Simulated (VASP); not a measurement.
# HfS2 in VASP: notebook

One slab, HfS2, is run at these levels: PBE; tasks: single point.

All numbers are computed with VASP 6.6.1; they aren't measurements. Logs are shortened: lines on timing, memory, paths and dates and some standing lists are left out, and cuts for length are marked.

## Step 1: Starting point

The cell holds a slab with vacuum, 3 atoms: a = 3.640 Å, b = 3.640 Å, c = 20.859 Å, α = 90.00°, β = 90.00°, γ = 120.00°.

## Step 2: Single point, PBE

Contents of INCAR:

```
  ALGO = Normal
  DIPOL = 0.5 0.5 0.500
  EDIFF = 1E-7
  ENCUT = 520
  GGA = PE
  IDIPOL = 3
  ISIF = 2
  ISMEAR = 0
  LASPH = T
  LCHARG = F
  LDIPOL = T
  LREAL = F
  LVACPOTAV = T
  LVHAR = T
  LWAVE = F
  NBANDS = 22
  NELM = 120
  PREC = Accurate
  SIGMA = 0.05
```

Contents of KPOINTS:

```
k-points
0
Gamma
  9 9 1
```

Contents of POSCAR:

```
HfS2
1.0
    3.6396641800      0.0000000000      0.0000000000
   -1.8198320900      3.1520416400      0.0000000000
    0.0000000000      0.0000000000     20.8588062136
S Hf
2 1
Direct
    0.6666666667      0.3333333333      0.4314724394
    0.3333333333      0.6666666667      0.5685275606
    0.0000000000      0.0000000000      0.5000000000
```

Potentials or basis: VASP PAW PBE potentials, release 64 (S, Hf_pv).

The run is started by

```sh
$ cat potpaw_PBE.64/S/POTCAR potpaw_PBE.64/Hf_pv/POTCAR > POTCAR
$ mpirun -np 1 vasp_std > vasp.out
```

OUTCAR:

```text
EDIFF = 1E-7
   ENCUT = 520
   GGA = PE
   ISIF = 2
   ISMEAR = 0
   LASPH = T
   LREAL = F
   NELM = 120
   PREC = Accurate

 Found     12 irreducible k-points:

 Following reciprocal coordinates:
            Coordinates               Weight
  0.000000  0.000000  0.000000      1.000000
  0.111111  0.000000  0.000000      6.000000
  0.222222 -0.000000  0.000000      6.000000
  0.333333 -0.000000  0.000000      6.000000
  0.444444 -0.000000  0.000000      6.000000
  0.111111  0.111111  0.000000      6.000000
   k-points           NKPTS =     12   k-points in BZ     NKDIM =     12   number of bands    NBANDS=     22
   number of dos      NEDOS =    301   number of ions     NIONS =      3
   total plane-waves  NPLWV = 125440
   dimension x,y,z NGX =    28 NGY =   28 NGZ =  160
   dimension x,y,z NGXF=    56 NGYF=   56 NGZF=  320
   ions per type =               2   1
   NGX,Y,Z   is equivalent  to a cutoff of  12.79, 12.79, 12.75 a.u.
   NGXF,Y,Z  is equivalent  to a cutoff of  25.58, 25.58, 25.50 a.u.
 SYSTEM =  unknown system
   PREC   = accura    normal or accurate (medium, high low for compatibility)
   ISTART =      0    job   : 0-new  1-cont  2-samecut
   ICHARG =      2    charge: 1-file 2-atom 10-const
   ISPIN  =      1    spin polarized calculation?
   LNONCOLLINEAR =      F non collinear calculations
   LSORBIT =      F    spin-orbit coupling
   LASPH  =      T    aspherical Exc in radial PAW
   ENCUT  =  520.0 eV  38.22 Ry    6.18 a.u.   6.77  6.77 38.78*2*pi/ulx,y,z
   NELM   =    120;   NELMIN=  2; NELMDL= -5     # of ELM steps
   EDIFF  = 0.1E-06   stopping-criterion for ELM
   LREAL  =      F    real-space projection
   EDIFFG = 0.1E-05   stopping-criterion for IOM
   NSW    =      0    number of steps for IOM
   IBRION =     -1    ionic relax: 0-MD 1-quasi-New 2-CG
   NFREE  =      0    steps in history (QN), initial steepest desc. (CG)
   ISIF   =      2    stress and relaxation
   ISYM   =      2    0-nonsym 1-usesym 2-fastsym
   POTIM  = 0.5000    time-step for ionic-motion
   TEBEG  =    0.0;   TEEND  =   0.0 temperature during run
   PSTRESS=    0.0 pullay stress
   NELECT =      22.0000    total number of electrons
   NUPDOWN=      -1.0000    fix difference up-down
   EMIN   =  10.00;   EMAX   =-10.00  energy-range for DOS
   EFERMI =   0.00;   METHOD = LEGACY
   ISMEAR =     0;   SIGMA  =   0.05  broadening in eV -4-tet -1-fermi 0-gaus
   EFERMI_NEDOS =   21; number of points for ismear=-14 and -15
   IALGO  =     38    algorithm
   IMIX   =      4    mixing-type and parameters
     AMIX     =   0.40;   BMIX     =  1.00
     AMIX_MAG =   1.60;   BMIX_MAG =  1.00
  volume/ion in A,a.u.               =      79.77       538.29
  Fermi-wavevector in a.u.,A,eV,Ry     =   0.738870  1.396262  7.427817  0.545929
  Thomas-Fermi vector in A             =   1.832897
   LORBIT       =      0    0 simple, 1 ext, 2 COOP (PROOUT), +10 PAW based schemes
   GGA     = PE    functional components
   LHFCALC =     F    Hartree Fock is set to
   AEXX    =    0.0000 exact exchange contribution
   IVDW    =     0    specifies the selected vdW correction
   LEPSILON=     F    determine dielectric tensor
   LRPA    =     F    only Hartree local field effects (RPA)
 non-spin polarized calculation
 Gauss-broadening in eV      SIGMA  =   0.05
  energy-cutoff  :      520.00
  volume of cell :      239.30
 maximum number of plane-waves:      6461
 NGX is ok and might be reduce to    28
   NGX = 13   NGY = 13   NGZ = 77

 number of electron      22.0000000 magnetization

 dipolmoment           0.000000      0.000000     -0.000000 electrons x Angstroem

 Free energy of the ion-electron system (eV)
  ---------------------------------------------------
  ext. energy  EPLUGINS =         0.00000000
  ---------------------------------------------------
  free energy    TOTEN  =       -22.91995689 eV

  energy without entropy =      -22.91995689  energy(sigma->0) =      -22.91995689

 E-fermi :  -3.4493     XC(G=0):  -3.1497

 val. band max:       -3.7305415827   @ k =   0.0000   0.0000   0.0000
 cond. band min:      -2.3656713128   @ k =   0.4444  -0.0000   0.0000
 fundamental gap:      1.3648702699
 Fermi energy:        -3.4492818494

 k-point     1 :       0.0000    0.0000    0.0000
  band No.  band energies     occupation
      1     -34.3540      2.00000
      2     -34.2391      2.00000
      3     -34.2391      2.00000
      4     -16.5432      2.00000
      5     -15.1085      2.00000
      6      -7.7465      2.00000
      7      -6.3791      2.00000
      8      -6.3791      2.00000
      9      -4.5610      2.00000
     10      -3.7305      2.00000
     11      -3.7305      2.00000
     12      -1.6399      0.00000
     13      -1.6399      0.00000
     14      -0.8457      0.00000
     15       1.6526      0.00000
     16       2.1079      0.00000
     17       2.1079      0.00000
     18       2.2731      0.00000
     19       2.5164      0.00000
     20       2.8064      0.00000
     21       3.7485      0.00000
     22       3.9326      0.00000

 k-point     2 :       0.1111    0.0000    0.0000
  band No.  band energies     occupation
      1     -34.3497      2.00000
      2     -34.2615      2.00000
      3     -34.2442      2.00000
      4     -16.4020      2.00000
      5     -15.1211      2.00000
      6      -7.5946      2.00000
      7      -6.6443      2.00000
      8      -6.3049      2.00000
      9      -4.5482      2.00000
     10      -4.2976      2.00000
     11      -4.0508      2.00000
     12      -1.6321      0.00000
     13      -1.2263      0.00000
     14      -0.5774      0.00000
     15       1.4459      0.00000
     16       2.0299      0.00000
     17       2.0488      0.00000
     18       2.5654      0.00000
     19       3.0286      0.00000
     20       3.3848      0.00000
     21       3.9768      0.00000
     22       4.1700      0.00000

 k-point     3 :       0.2222   -0.0000    0.0000
  band No.  band energies     occupation
      1     -34.3392      2.00000
      2     -34.3174      2.00000
      3     -34.2569      2.00000
      4     -16.0273      2.00000
      5     -15.1485      2.00000
      6      -7.2906      2.00000
      7      -6.9597      2.00000
      8      -6.1516      2.00000
      9      -5.8454      2.00000
     10      -4.5334      2.00000
     11      -4.1485      2.00000
     12      -1.9164      0.00000
     13      -0.5164      0.00000
     14      -0.0872      0.00000
     15       1.2616      0.00000
     16       2.0308      0.00000
     17       2.8529      0.00000
     18       3.2006      0.00000
     19       3.6777      0.00000
     20       4.0703      0.00000
     21       4.4781      0.00000
     22       4.6891      0.00000

 k-point     4 :       0.3333   -0.0000    0.0000
  band No.  band energies     occupation
      1     -34.3811      2.00000
      2     -34.3260      2.00000
      3     -34.2712      2.00000
      4     -15.5971      2.00000
      5     -15.1308      2.00000
      6      -7.7202      2.00000
      7      -6.9092      2.00000
      8      -6.1920      2.00000
      9      -6.0837      2.00000
     10      -4.7734      2.00000
     11      -4.5427      2.00000
     12      -2.2169      0.00000
     13       0.0324      0.00000
     14       0.2949      0.00000
     15       2.0456      0.00000
     16       2.2977      0.00000
     17       2.9603      0.00000
     18       3.9317      0.00000
     19       3.9760      0.00000
     20       4.3794      0.00000
     21       4.7000      0.00000
     22       5.6585      0.00000

 k-point     5 :       0.4444   -0.0000    0.0000
  band No.  band energies     occupation
      1     -34.4216      2.00000
      2     -34.3179      2.00000
      3     -34.2806      2.00000
      4     -15.4249      2.00000
      5     -14.9638      2.00000
      6      -8.3526      2.00000
      7      -6.7578      2.00000
      8      -6.1208      2.00000
      9      -5.9550      2.00000
     10      -4.9393      2.00000
     11      -4.7932      2.00000
     12      -2.3657      0.00000
     13       0.3559      0.00000
     14       0.4388      0.00000
     15       2.5524      0.00000
     16       2.5764      0.00000
     17       3.0888      0.00000
     18       3.3565      0.00000
     19       5.0616      0.00000
     20       5.1100      0.00000
     21       5.8272      0.00000
     22       5.9591      0.00000

 k-point     6 :       0.1111    0.1111    0.0000
  band No.  band energies     occupation
      1     -34.3422      2.00000
      2     -34.2988      2.00000
      3     -34.2550      2.00000
      4     -16.1423      2.00000
      5     -15.1425      2.00000
      6      -7.3293      2.00000
      7      -6.9149      2.00000
      8      -6.2474      2.00000
      9      -5.3745      2.00000
     10      -4.6308      2.00000
     11      -4.1174      2.00000
     12      -1.3204      0.00000
     13      -1.2447      0.00000
     14      -0.0888      0.00000
     15       1.3585      0.00000
     16       1.6651      0.00000
     17       2.6796      0.00000
     18       3.0287      0.00000
     19       3.4935      0.00000
     20       4.3325      0.00000
     21       4.4196      0.00000
     22       4.5847      0.00000

 [... further k-points ...]

------------------------ aborting loop because EDIFF is reached ----------------------------------------

  FORCE on cell =-STRESS in cart. coord.  units (eV):
  Direction    XX          YY          ZZ          XY          YZ          ZX
  --------------------------------------------------------------------------------------
  -------------------------------------------------------------------------------------
  Total        0.4140745      0.4140745      0.5539727      0.0000000      0.0000000      0.0000000
  in kB        2.7723390      2.7723390      3.7089951      0.0000000      0.0000000      0.0000000
  external PRESSURE =       3.0845577 kB  Pullay stress =       0.0000000 kB

 VOLUME and BASIS-vectors are now :
 -----------------------------------------------------------------------------
  energy-cutoff  :      520.00
  volume of cell :      239.30
      direct lattice vectors                 reciprocal lattice vectors
     3.639664180  0.000000000  0.000000000     0.274750623  0.158627346  0.000000000
    -1.819832090  3.152041640  0.000000000     0.000000000  0.317254692  0.000000000
     0.000000000  0.000000000 20.858806214     0.000000000  0.000000000  0.047941382

 POSITION                                       TOTAL-FORCE (eV/Angst)
 -----------------------------------------------------------------------------------
      1.81983      1.05068      9.00000        -0.000000      0.000000     -0.200178
     -0.00000      2.10136     11.85881         0.000000     -0.000000      0.200178
      0.00000      0.00000     10.42940         0.000000      0.000000      0.000000
 -----------------------------------------------------------------------------------
    total drift:                                0.000000     -0.000000      0.000000

  FREE ENERGIE OF THE ION-ELECTRON SYSTEM (eV)
  ---------------------------------------------------
  free  energy   TOTEN  =       -22.9199568904 eV

  energy  without entropy=      -22.9199568904  energy(sigma->0) =      -22.91995689

 vacuum level on the upper side and lower side of the slab         2.669         2.669
```

Run time: 52 s. Hardware: 1 thread of Intel Xeon 6975P-C (Granite Rapids), shared host; peak memory 0.36 GiB.

The run converged, but some of its settings lie outside the range that counts as converged, so its numbers aren't taken as properties of the slab.

What came out:

* Free energy: -22.9200 eV
* Largest force: 0.200 eV/Å
* Band gap on the k mesh: 1.36 eV, indirect (least direct gap 2.09 eV)
* Ionisation potential of the upper face: 6.40 eV

Caveat: spin-orbit coupling is left out, which moves the levels of the heavy elements.

## Step 3: Single point, PBE

This run uses another cell than the first one, of 56.82 Å³/atom, 0.712 times its volume.

INCAR, as its differences from that of step 2:

```diff
@@ -3,3 +3,3 @@
   EDIFF = 1E-7
-  ENCUT = 520
+  ENCUT = 400
   GGA = PE
```

Contents of KPOINTS:

```
k-points
0
Gamma
  3 3 1
```

Contents of POSCAR:

```
HfS2
1.0
    3.6396641800      0.0000000000      0.0000000000
   -1.8198320900      3.1520416400      0.0000000000
    0.0000000000      0.0000000000     14.8588062136
S Hf
2 1
Direct
    0.6666666667      0.3333333333      0.4038009456
    0.3333333333      0.6666666667      0.5961990544
    0.0000000000      0.0000000000      0.5000000000
```

Potentials or basis: VASP PAW PBE potentials, release 64 (S, Hf_pv).

The run is started by

```sh
$ cat potpaw_PBE.64/S/POTCAR potpaw_PBE.64/Hf_pv/POTCAR > POTCAR
$ mpirun -np 1 vasp_std > vasp.out
```

Wall time 7.4 s (1 thread of Intel Xeon 6975P-C (Granite Rapids), shared host); peak memory 0.21 GiB.

These settings aren't checked as converged: the numbers below hold their error.

Results:

```yaml
Free_energy: -22.7238 eV
Largest_force: 0.076 eV/Å
Band_gap_on_the_k_mesh: 1.45 eV, indirect (least direct gap 2.02 eV)
Ionisation_potential_of_the_upper_face: 6.34 eV
```

Caveat: the k mesh is coarse (spacing up to 0.66 Å⁻¹), so the values aren't converged; spin-orbit coupling is left out, which moves the levels of the heavy elements.

## Step 4: The reference run

An earlier run on the cell as given: functional PBEsol; potentials or basis VASP PAW PBE potentials, release 64 (Hf_pv, S); cutoff 520 eV; k mesh 8 × 8 × 5; occupations fermi-dirac, width 0.05 eV; no spin polarisation.

- Pressure: -1.9 GPa
- Largest force: 0.067 eV/Å
- Band gap on the k mesh: 1.13 eV, indirect (least direct gap 1.85 eV)
